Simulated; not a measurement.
## Point defect: B on a C site in SiC

Theory: DFT r2SCAN, scalar-relativistic, plane waves, PAW. Run with 500 eV cutoff, 2×2×2 k-mesh, Gaussian smearing of 0.01 eV, collinear spin in charge 0 alone.

Host crystal, relaxed:

```yaml
crystal:
  lattice:
    - [3.07756, 0.00000, 0.00000]
    - [-1.53878, 2.66524, 0.00000]
    - [0.00000, 0.00000, 10.07677]
  atoms:
    - { symbol: Si, position: [0.66667, 0.33333, 0.93784] }
    - { symbol: Si, position: [0.33333, 0.66667, 0.43784] }
    - { symbol: Si, position: [0.00000, 0.00000, 0.68789] }
    - { symbol: Si, position: [0.00000, 0.00000, 0.18789] }
    - { symbol: C, position: [0.66667, 0.33333, 0.74980] }
    - { symbol: C, position: [0.33333, 0.66667, 0.24980] }
    - { symbol: C, position: [0.00000, 0.00000, 0.50046] }
    - { symbol: C, position: [0.00000, 0.00000, 0.00046] }
```

Supercell of 32 atoms, rows in host cell vectors: 2 0 0; -2 -2 0; 0 0 -1. Atoms relax at the host's cell from a start displaced at random by 0.06 Å near the defect, so other minima may exist. The cell is small, so energies carry finite-size errors of tenths of an eV. The host's Kohn–Sham gap is 2.60 eV. Atoms are taken from and returned to the elements' standard states. Charged cells are corrected for image charges with the computed static dielectric tensor (mean 10.0) and aligned with the host's potential at far atoms (alignment terms reach 0.02 eV). No band-filling term is added, and the Fermi level counts from the host's valence band top.

With moments and this functional the run may sit in a state above the lowest one. Starting moments were lost in some runs.

Defect: B on a C site at (0.667, 0.333, 0.750) of the host cell.

Question: What is the formation energy of the neutral defect?

Answer: 2.21 eV.

Question: Does the neutral defect carry a moment, and how do its surroundings relax?

Answer: It adds no moment. The nearest neighbours before are 3 Si at 1.88 Å, 1 Si at 1.90 Å; after relaxation the atoms near the site are 1 Si at 1.93 Å, 3 Si at 1.94 Å; the largest move is 0.06 Å.

Question: Charges 0, -1 were computed. Which is stable where in the gap?

Answer: Among the charges computed the stable one is 0 at the valence band top, changing to -1 at 1.04 eV. In charge 0 the cell has partly filled bands: a level of the defect may be part filled, the carrier may sit in the host's bands, or levels may cross between the k points, so transitions that involve it are doubtful. Other sites of the defect weren't tried. Levels between neighbouring charges: (0/-1) 1.04 eV.

Cost: 3 runs of about 16 core-minutes in all, on Intel Xeon Platinum 8259CL (Skylake/Cascade Lake) (shared hosts).